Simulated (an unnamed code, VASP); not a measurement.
## Two plane-wave programs on CsH

```
Cs H
1.0
     3.73814    0.00000    0.00000
     0.00000    3.73814    0.00000
     0.00000    0.00000    3.84721
Cs H
1 1
Direct
  0.00000 0.00000 0.00000
  0.50000 0.50000 0.50000
```

Change from the starting cell: biaxial strain in the a-b plane, c and atoms relaxed: -3.0 %.

Alike in both runs: functional PBE; k mesh 6 × 6 × 6; occupations gaussian, width 0.02 eV; no spin polarisation.

The unnamed code relaxed the structure, and its values are those at the end. VASP's run is a single point on that final structure, the one shown.

|  | VASP | unnamed code |
| --- | --- | --- |
| version | VASP 6.6.1 | unnamed code |
| potentials or method | VASP PAW PBE potentials, release 64 (Cs_sv, H) | scalar-relativistic, plane waves, PAW |
| plane-wave cutoff (eV) | 520 | 420 |
| valence electrons in the cell | 10 | 10 |

|  | VASP | unnamed code | unnamed code less VASP |
| --- | --- | --- | --- |
| gap on the k mesh at the Fermi level (eV) | 2.56 | 2.60 | +0.041 |
| least direct gap on the mesh (eV) | 2.56 | 2.60 | +0.041 |
| pressure (GPa) | 0.9 | 0.9 | -0.05 |

With one functional, cell and mesh, what is left measures potentials, basis and numerics.

Caveats: spin-orbit coupling is left out, which moves the levels of the heavy elements. A k mesh can miss the band edges.
